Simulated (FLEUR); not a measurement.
# CuPd (Skaergaardite) (Pm-3m) in FLEUR: convergence with lmax

Aim: find how far lmax must go before the results for CuPd (Skaergaardite) settle, at PBE. This setting moves, with any that are tied to it; all else stays.

All numbers are computed with FLEUR MaX-R8.1 (later development tree); they aren't measurements. Logs are shortened: lines on timing, memory, paths and dates and some standing lists are left out, and cuts for length are marked.

**1. The crystal as given**

The structure is cubic, space group Pm-3m (No. 221). Conventional cell: a = 2.988 Å, b = 2.988 Å, c = 2.988 Å, α = 90.00°, β = 90.00°, γ = 90.00°. Pd (site symmetry m-3m) has 8 Cu at 2.59 Å as nearest neighbours. Cu (site symmetry m-3m) is surrounded by 8 Pd at 2.59 Å.

**2. With lmax 4**

inp.xml

```xml
<?xml version="1.0" encoding="UTF-8" standalone="no"?>
<fleurInput fleurInputVersion="0.39">
   <comment>
      CuPd                                                                                                
   </comment>
   <calculationSetup>
      <cutoffs Kmax="4.76" Gmax="14.7" GmaxXC="14.7" numbands="0"/>
      <scfLoop itmax="60" minDistance="0.00001" maxIterBroyd="15" imix="Anderson" alpha="0.05" precondParam="0.0" spinf="2.0" sdNocoIR="T"/>
      <coreElectrons ctail="T" frcor="F" kcrel="0" coretail_lmax="0"/>
      <xcFunctional name="pbe" relativisticCorrections="F"/>
      <magnetism jspins="1"/>
      <soc l_soc="F" theta="0.0" phi="0.0" spav="F"/>
      <expertModes spex="0" secvar="F"/>
      <geometryOptimization l_f="T" forcealpha="1.0" forcemix="BFGS" epsdisp="0.0005" epsforce="0.0002"/>
      <ldaU l_linMix="F" mixParam="0.05" spinf="1.0"/>
   </calculationSetup>
   <cell>
      <bzIntegration valenceElectrons="37.0" mode="hist" fermiSmearingEnergy="0.00183747">
         <kPointListSelection listName="default-1"/>
         <!-- k-points included here -->
         <xi:include xmlns:xi="http://www.w3.org/2001/XInclude" href="kpts.xml"> </xi:include>
      </bzIntegration>
      <!-- symmetry operations included here -->
      <xi:include xmlns:xi="http://www.w3.org/2001/XInclude" href="sym.xml"> </xi:include>
      <bulkLattice scale="1.0">
         <bravaisMatrix>
            <row-1>    5.6465016603047999     0.0000000000000000     0.0000000000000000</row-1>
            <row-2>    0.0000000000000000     5.6465016603047999     0.0000000000000000</row-2>
            <row-3>    0.0000000000000000     0.0000000000000000     5.6465016603047999</row-3>
         </bravaisMatrix>
      </bulkLattice>
   </cell>
   <atomSpecies>
      <species name="Palladium (Pd)" element="Pd" atomicNumber="46">
         <mtSphere radius="2.42" gridPoints="811" logIncrement="0.016"/>
         <atomicCutoffs lmax="4" lnonsphr="3"/>
         <electronConfig flipSpins="F">
            <coreConfig>(1s1/2) (2s1/2) (2p1/2) (2p3/2) (3s1/2) (3p1/2) (3p3/2) (3d3/2) (3d5/2)</coreConfig>
            <valenceConfig>(4s1/2) (4p1/2) (4p3/2) (5s1/2) (4d3/2) (4d5/2)</valenceConfig>
            <stateOccupation state="(5s1/2)" spinUp="0.500000" spinDown="0.500000"/>
            <stateOccupation state="(4d3/2)" spinUp="1.800000" spinDown="1.800000"/>
            <stateOccupation state="(4d5/2)" spinUp="2.700000" spinDown="2.700000"/>
         </electronConfig>
         <energyParameters s="5" p="5" d="4" f="4"/>
         <lo type="SCLO" l="0" n="4" eDeriv="0"/>
         <lo type="SCLO" l="1" n="4" eDeriv="0"/>
         <lo type="SCLO" l="1" n="4" eDeriv="1"/>
         <lo type="SCLO" l="2" n="4" eDeriv="2"/>
         <lo type="SCLO" l="3" n="4" eDeriv="2"/>
      </species>
      <species name="Copper (Cu)" element="Cu" atomicNumber="29">
         <mtSphere radius="2.06" gridPoints="687" logIncrement="0.018"/>
         <atomicCutoffs lmax="4" lnonsphr="3"/>
         <electronConfig flipSpins="F">
            <coreConfig>(1s1/2) (2s1/2) (2p1/2) (2p3/2)</coreConfig>
            <valenceConfig>(3s1/2) (3p1/2) (3p3/2) (4s1/2) (3d3/2) (3d5/2)</valenceConfig>
            <stateOccupation state="(4s1/2)" spinUp="0.500000" spinDown="0.500000"/>
         </electronConfig>
         <energyParameters s="4" p="4" d="3" f="4"/>
         <lo type="SCLO" l="0" n="3" eDeriv="0"/>
         <lo type="SCLO" l="1" n="3" eDeriv="0"/>
         <lo type="SCLO" l="1" n="3" eDeriv="1"/>
         <lo type="SCLO" l="2" n="3" eDeriv="2"/>
         <lo type="SCLO" l="3" n="4" eDeriv="2"/>
      </species>
   </atomSpecies>
   <atomGroups>
      <atomGroup species="Palladium (Pd)">
         <relPos label="                   1">1.000/2.000 1.000/2.000 1.000/2.000</relPos>
         <force calculate="T" relaxXYZ="TTT"/>
      </atomGroup>
      <atomGroup species="Copper (Cu)">
         <relPos label="                   2">.0000000000 .0000000000 .0000000000</relPos>
         <force calculate="T" relaxXYZ="TTT"/>
      </atomGroup>
   </atomGroups>
   <output dos="F" band="F" slice="F">
      <checks vchk="F" cdinf="F"/>
      <bandDOS minEnergy="-.5*Htr" maxEnergy="0.5*Htr" sigma="0.015" storeEVData="T"/>
      <vacuumDOS vacdos="F" integ="F" star="F" nstars="0" locx1="0.0" locy1="0.0" locx2="0.0" locy2="0.0" nstm="0" tworkf="0.0"/>
      <unfoldingBand unfoldBand="F" supercellX="1" supercellY="1" supercellZ="1"/>
      <plotting iplot="0" polar="F">
         <plot TwoD="T" vec1="  1.0  0.0  0.0" vec2="  0.0  1.0  0.0" vec3="  0.0  0.0  1.0" zero="  0.0  0.0  0.0" file="plot"/>
      </plotting>
      <chargeDensitySlicing numkpt="0" minEigenval="0.0" maxEigenval="0.0" nnne="0" pallst="F"/>
      <specialOutput eonly="F"/>
      <moessbauerParams electricFieldGradient="T" isomerShift="T" coreHyperfine="T" valenceHyperfine="T"/>
      <magneticCircularDichroism mcd="F" energyLo="-10.0" energyUp="0.0"/>
   </output>
  <!-- We include the file relax.xml here to enable relaxations (see documentation) -->
  <xi:include xmlns:xi="http://www.w3.org/2001/XInclude" href="relax.xml"> <xi:fallback/> </xi:include>
</fleurInput>
```

crystal.txt

```
CuPd
&input cartesian=F /
2.9880000000  0.0000000000  0.0000000000
0.0000000000  2.9880000000  0.0000000000
0.0000000000  0.0000000000  2.9880000000
1.8897261246
1.0 1.0 1.0

2
46 0.5000000000  0.5000000000  0.5000000000
29 0.0000000000  0.0000000000  0.0000000000

&kpt div1=7 div2=7 div3=7 gamma=T /
```

Potentials or basis: all-electron, FLAPW.

The run is started by

```console
> inpgen -f crystal.txt -profile fastHighL
> # inp.xml edited to the form shown
> fleur_MPI
```

Wall time 3.8 s (1 thread of Arm Neoverse V2, shared host); peak memory 0.05 GiB.

The run ended with an error.

**3. With lmax 5**

inp.xml, as its differences from that of step 2:

```diff
@@ -35,3 +35,3 @@
          <mtSphere radius="2.42" gridPoints="811" logIncrement="0.016"/>
-         <atomicCutoffs lmax="4" lnonsphr="3"/>
+         <atomicCutoffs lmax="5" lnonsphr="3"/>
          <electronConfig flipSpins="F">
@@ -52,3 +52,3 @@
          <mtSphere radius="2.06" gridPoints="687" logIncrement="0.018"/>
-         <atomicCutoffs lmax="4" lnonsphr="3"/>
+         <atomicCutoffs lmax="5" lnonsphr="3"/>
          <electronConfig flipSpins="F">
```

crystal.txt is that of step 2.

Potentials or basis: all-electron, FLAPW.

The run is started by

```console
> inpgen -f crystal.txt -profile fastHighL
> # inp.xml edited to the form shown
> fleur_MPI
```

Output:

```text
Welcome to FLEUR        (www.flapw.de)
      MaX-Release 8.1          (www.max-centre.eu)

 ========== k-point set info ==========
 Selected k-point list: default-1
 k-point list type: mesh
 7 x 7 x 7
 Number of k points: 20

 ------------Calculation Setup---------------------------
 Number of MPI-tasks      :            1
 Number of PE/node        :            1
 Number of OMP-threads    :            1
 Most efficient MPI parallelization for:
           1           2           4           5          10          20
 Additional eigenvalue parallelization possible
 Number of basis functions:          411
 Approximate size of matrices (H+S) per k-point:         0.003 GB
 --------------------------------------------------------
 Iteration:     1   Distance:      33.18549403 me/bohr^3
 Iteration:     2   Distance:      20.44200469 me/bohr^3
 Iteration:     3   Distance:       9.57550270 me/bohr^3
 Iteration:     4   Distance:       7.90551290 me/bohr^3
 Iteration:     5   Distance:       4.36587485 me/bohr^3
 Iteration:     6   Distance:       3.46681128 me/bohr^3
 Iteration:     7   Distance:       0.98962493 me/bohr^3
 Iteration:     8   Distance:       0.96086082 me/bohr^3
 Iteration:     9   Distance:       0.15744601 me/bohr^3
 Iteration:    10   Distance:       0.35025187 me/bohr^3
 Iteration:    11   Distance:       0.07950537 me/bohr^3
 Iteration:    12   Distance:       0.05668287 me/bohr^3
 Iteration:    13   Distance:       0.00441532 me/bohr^3
 Iteration:    14   Distance:       0.00205326 me/bohr^3
 Iteration:    15   Distance:       0.00072269 me/bohr^3
 Iteration:    16   Distance:       0.00042689 me/bohr^3
 Iteration:    17   Distance:       0.00018055 me/bohr^3
 Iteration:    18   Distance:       0.00007358 me/bohr^3
 Iteration:    19   Distance:       0.00002203 me/bohr^3
 Iteration:    20   Distance:       0.00000314 me/bohr^3

 ********************************************************************
 Run finished successfully
 Stop message:
   Structural relaxation: Done
 ********************************************************************
```

out.xml (last iteration):

```text
<iteration numberForCurrentRun="   21" overallNumber="   21">
         <energyParameters units="Htr">
            <atomicEP atomType="1" spin="1" branch="5s" branchLowest="-2.44" branchHighest="2.17" value="0.5343011524"/>
            <atomicEP atomType="1" spin="1" branch="5p" branchLowest="-1.16" branchHighest="2.87" value="0.6694382098"/>
            <atomicEP atomType="1" spin="1" branch="4d" branchLowest="-11.28" branchHighest="0.75" value="0.5515221168"/>
[... 125 lines left out ...]
         <totalForcesOnRepresentativeAtoms units="Htr/bohr">
            <forceTotal atomType="1" x="2.823251" y="2.823251" z="2.823251" F_x="0.00000000" F_y="0.00000000" F_z="0.00000000"/>
            <forceTotal atomType="2" x="0.000000" y="0.000000" z="0.000000" F_x="0.00000000" F_y="0.00000000" F_z="0.00000000"/>
         </totalForcesOnRepresentativeAtoms>
      </iteration>
```

Wall time 24 s (1 thread of Arm Neoverse V2, shared host); peak memory 0.05 GiB.

What came out:

| Item | Value |
| --- | --- |
| Free energy | -182373.4772 eV |
| Band gap on the k mesh | none (metal or under the smearing width) |
| Valence electrons inside the program's atomic spheres | Pd 16.69; Cu 17.49 (radii Pd 2.42, Cu 2.06 bohr) |

**4. With lmax 6**

inp.xml, as its differences from that of step 3:

```diff
@@ -35,3 +35,3 @@
          <mtSphere radius="2.42" gridPoints="811" logIncrement="0.016"/>
-         <atomicCutoffs lmax="5" lnonsphr="3"/>
+         <atomicCutoffs lmax="6" lnonsphr="4"/>
          <electronConfig flipSpins="F">
@@ -52,3 +52,3 @@
          <mtSphere radius="2.06" gridPoints="687" logIncrement="0.018"/>
-         <atomicCutoffs lmax="5" lnonsphr="3"/>
+         <atomicCutoffs lmax="6" lnonsphr="4"/>
          <electronConfig flipSpins="F">
```

crystal.txt is that of step 3.

The run is started by

```console
> inpgen -f crystal.txt -profile fastHighL
> # inp.xml edited to the form shown
> fleur_MPI
```

Run time: 26 s. Hardware: 1 thread of Arm Neoverse V2, shared host; peak memory 0.05 GiB.

Results:

| Quantity | Value |
| --- | --- |
| Free energy | -182373.2147 eV |
| Band gap on the k mesh | none (metal or under the smearing width) |
| Valence electrons inside the program's atomic spheres | Pd 16.69; Cu 17.49 (radii Pd 2.42, Cu 2.06 bohr) |

**5. With lmax 7**

inp.xml, as its differences from that of step 4:

```diff
@@ -35,3 +35,3 @@
          <mtSphere radius="2.42" gridPoints="811" logIncrement="0.016"/>
-         <atomicCutoffs lmax="6" lnonsphr="4"/>
+         <atomicCutoffs lmax="7" lnonsphr="5"/>
          <electronConfig flipSpins="F">
@@ -52,3 +52,3 @@
          <mtSphere radius="2.06" gridPoints="687" logIncrement="0.018"/>
-         <atomicCutoffs lmax="6" lnonsphr="4"/>
+         <atomicCutoffs lmax="7" lnonsphr="5"/>
          <electronConfig flipSpins="F">
```

crystal.txt is that of step 4.

The run is started by

```console
> inpgen -f crystal.txt -profile fastHighL
> # inp.xml edited to the form shown
> fleur_MPI
```

Wall time 29 s (1 thread of Arm Neoverse V2, shared host); peak memory 0.05 GiB.

What came out:

```yaml
Free_energy: -182373.1948 eV
Band_gap_on_the_k_mesh: none (metal or under the smearing width)
Valence_electrons_inside_the_program's_atomic_spheres: Pd 16.69; Cu 17.49 (radii Pd 2.42, Cu 2.06 bohr)
```

**6. With lmax 8**

inp.xml, as its differences from that of step 5:

```diff
@@ -35,3 +35,3 @@
          <mtSphere radius="2.42" gridPoints="811" logIncrement="0.016"/>
-         <atomicCutoffs lmax="7" lnonsphr="5"/>
+         <atomicCutoffs lmax="8" lnonsphr="6"/>
          <electronConfig flipSpins="F">
@@ -52,3 +52,3 @@
          <mtSphere radius="2.06" gridPoints="687" logIncrement="0.018"/>
-         <atomicCutoffs lmax="7" lnonsphr="5"/>
+         <atomicCutoffs lmax="8" lnonsphr="6"/>
          <electronConfig flipSpins="F">
```

crystal.txt is that of step 5.

Potentials or basis: all-electron, FLAPW.

The run is started by

```console
> inpgen -f crystal.txt -profile fastHighL
> # inp.xml edited to the form shown
> fleur_MPI
```

Run time: 33 s. Hardware: 1 thread of Arm Neoverse V2, shared host; peak memory 0.06 GiB.

What came out:

```yaml
Free_energy: -182373.1948 eV
Band_gap_on_the_k_mesh: none (metal or under the smearing width)
Valence_electrons_inside_the_program's_atomic_spheres: Pd 16.69; Cu 17.49 (radii Pd 2.42, Cu 2.06 bohr)
```

**7. With lmax 10**

inp.xml, as its differences from that of step 6:

```diff
@@ -35,3 +35,3 @@
          <mtSphere radius="2.42" gridPoints="811" logIncrement="0.016"/>
-         <atomicCutoffs lmax="8" lnonsphr="6"/>
+         <atomicCutoffs lmax="10" lnonsphr="8"/>
          <electronConfig flipSpins="F">
@@ -52,3 +52,3 @@
          <mtSphere radius="2.06" gridPoints="687" logIncrement="0.018"/>
-         <atomicCutoffs lmax="8" lnonsphr="6"/>
+         <atomicCutoffs lmax="10" lnonsphr="8"/>
          <electronConfig flipSpins="F">
```

crystal.txt is that of step 6.

The run is started by

```console
> inpgen -f crystal.txt -profile fastHighL
> # inp.xml edited to the form shown
> fleur_MPI
```

It took 47 s on 1 thread of Arm Neoverse V2, shared host; peak memory 0.07 GiB.

What came out:

- Free energy: -182373.1967 eV
- Band gap on the k mesh: none (metal or under the smearing width)
- Valence electrons inside the program's atomic spheres: Pd 16.69; Cu 17.49 (radii Pd 2.42, Cu 2.06 bohr)

**8. With lmax 12**

inp.xml, as its differences from that of step 7:

```diff
@@ -35,3 +35,3 @@
          <mtSphere radius="2.42" gridPoints="811" logIncrement="0.016"/>
-         <atomicCutoffs lmax="10" lnonsphr="8"/>
+         <atomicCutoffs lmax="12" lnonsphr="8"/>
          <electronConfig flipSpins="F">
@@ -52,3 +52,3 @@
          <mtSphere radius="2.06" gridPoints="687" logIncrement="0.018"/>
-         <atomicCutoffs lmax="10" lnonsphr="8"/>
+         <atomicCutoffs lmax="12" lnonsphr="8"/>
          <electronConfig flipSpins="F">
```

crystal.txt is that of step 7.

The run is started by

```console
> inpgen -f crystal.txt -profile fastHighL
> # inp.xml edited to the form shown
> fleur_MPI
```

It took 61 s on 1 thread of Arm Neoverse V2, shared host; peak memory 0.08 GiB.

What came out:

```
Free energy                                           : -182373.1967 eV
Band gap on the k mesh                                : none (metal or under the smearing width)
Valence electrons inside the program's atomic spheres : Pd 16.69; Cu 17.49 (radii Pd 2.42, Cu 2.06 bohr)
```

**9. The series at a glance**

| lmax | energy less the tightest run, at zero smearing (meV/atom) | SCF cycles | CPU time (s) | peak memory (GiB) |
| --- | --- | --- | --- | --- |
| 4 | crashed | - | - | - |
| 5 | -140.21 | 21 | 24 | 0.05 |
| 6 | -9.02 | 21 | 26 | 0.05 |
| 7 | 0.97 | 21 | 29 | 0.05 |
| 8 | 0.97 | 21 | 33 | 0.06 |
| 10 | 0.01 | 21 | 47 | 0.07 |
| 12 | 0.00 | 21 | 61 | 0.08 |

Against the tightest run, the energy stays within 1 meV/atom from 7 on. The tightest run that finished is the yardstick and may itself not be fully converged.
